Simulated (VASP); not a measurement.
Write the native input for VASP 6.6.1 that does the following.

```
Task                   : single point
Functional             : PBE
Dispersion             : D3(BJ)
Potentials or basis    : VASP PAW PBE potentials, release 64 (Se, Mo_sv)
Cutoff                 : 520 eV
k mesh                 : 9 × 9 × 1
Occupations            : gaussian, width 0.02 eV
Spin                   : no spin polarisation
Dipole correction      : yes
Further INCAR settings : ALGO = Fast; EDIFF = 1e-07; NBANDS = 35
```

The structure of MoSe2 lies in POSCAR:

```
MoSe2
1.0
    3.2767014808      0.0000000000      0.0000000000
   -1.6383507404      2.8377067230      0.0000000000
    0.0000000000      0.0000000000     45.4285603778
Se Mo
4 2
Direct
    0.3333333333      0.6666666667      0.3930817958
    0.3333333333      0.6666666667      0.4667914145
    0.6666666667      0.3333333333      0.5332085855
    0.6666666667      0.3333333333      0.6069182042
    0.6666666667      0.3333333333      0.4299366052
    0.3333333333      0.6666666667      0.5700633948
```

The input as run:

INCAR

```
ALGO     = Fast           # electronic algorithm
DIPOL    = 0.5 0.5 0.500
EDIFF    = 1E-7           # SCF threshold, eV
ENCUT    = 520            # plane-wave cutoff, eV
GGA      = PE             # functional
IDIPOL   = 3            
ISIF     = 2              # what is computed and relaxed
ISMEAR   = 0              # smearing method
IVDW     = 12             # dispersion correction
LASPH    = True           # aspherical terms in the spheres
LCHARG   = True           # write CHGCAR
LDIPOL   = True         
LELF     = True           # ELF
LREAL    = False          # projectors in reciprocal space
LVACPOTAV= True         
LVHAR    = True         
LWAVE    = False          # write WAVECAR
NBANDS   = 35             # bands
NELM     = 60             # most SCF steps
PREC     = Accurate       # precision mode
SIGMA    = 0.02           # smearing width, eV
```

KPOINTS

```
k-points
0
Gamma
  9 9 1
```

Potentials or basis: VASP PAW PBE potentials, release 64 (Se, Mo_sv).

The run is started by

```sh
$ cat potpaw_PBE.64/Se/POTCAR potpaw_PBE.64/Mo_sv/POTCAR > POTCAR
$ mpirun -np 1 vasp_std > vasp.out
```

Results of the run:

```
Largest force                          : 0.064 eV/Å
Band gap on the k mesh                 : 1.18 eV, indirect (least direct gap 1.52 eV)
Dispersion energy per atom             : -0.411 eV
Ionisation potential of the upper face : 5.03 eV
```

Caveat: the cell's inner coordinates are idealised or old, which leaves forces on the atoms.

It took 5.3 min on 1 thread of AMD EPYC 7R13 Processor (Zen 3) (shared host), peak memory 0.53 GiB.
